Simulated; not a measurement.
Runs of the program on CaGa2. Symmetry: P6/mmm, No. 191, hexagonal system. The conventional cell has a = 4.239 Å, b = 4.239 Å, c = 4.416 Å, α = 90.00°, β = 90.00°, γ = 120.00°. Around Ga (site symmetry -6m2) lie 3 Ga at 2.45 Å. Ca (site symmetry 6/mmm) is surrounded by 12 Ga at 3.30 Å. The cell comes from a database or a generator and needn't be the stable form of this composition.

```csv
task,level,spin,cell,cutoff (eV),points for each segment of the path,gap on the mesh (eV),pressure (GPa),relaxed volume (Å³/atom)
relaxation of cell and atoms,PBEsol,off,relaxed,420,-,none,0.0,21.28
relaxation of cell and atoms,r2SCAN,off,relaxed,500,-,none,0.0,(a)
band structure,PBEsol,off,as given,420,14,none,-1.1,-
relaxation of cell and atoms,LDA,off,relaxed,420,-,none,0.0,20.33
relaxation of cell and atoms,revPBE,off,relaxed,420,-,none,0.0,24.04
relaxation of cell and atoms,BLYP,off,relaxed,420,-,none,0.0,24.66
relaxation of cell and atoms,PBE,off,relaxed,420,-,none,0.0,(b)
band structure,PBEsol,"SOC, no magnetisation",as given,420,14,none,-1.1,-
relaxation of cell and atoms,RPBE,off,relaxed,420,-,none,0.0,24.33
```

Alike in all rows: potentials or basis built-in PAW; k mesh 7 × 7 × 6; smearing fermi-dirac 0.05 eV.

Task: Estimate the missing entries.

Result: (a) 22.93; (b) 22.48.

Caveats: the PAW data sets come from PBE, with cores solved anew for the run's functional, which leaves a small shift of forces and pressure (some runs); the plane-wave basis is chosen anew once the cell has moved, so the energies of steps on either side of that aren't comparable (some runs).

A k mesh can miss the band edges, and rows without SOC leave out spin-orbit coupling on Ga.

A gap of «none» marks a metal or a gap under the smearing width.

Cost: 9 timed runs behind this (inputs of 3 atoms) needed 5.2 to 76 s of wall time each (median 10 s), on 2 threads of AMD EPYC 7571 or Intel Xeon Platinum 8488C (Sapphire Rapids). For example: BLYP cell relaxation, 5.2 s; LDA cell relaxation, 8.5 s; RPBE cell relaxation, 8.7 s; PBEsol cell relaxation, 11 s; r2SCAN cell relaxation, 11 s; PBEsol band structure with spin-orbit coupling, 76 s. This isn't a like-for-like benchmark. The hosts were shared, and the program was a development build.
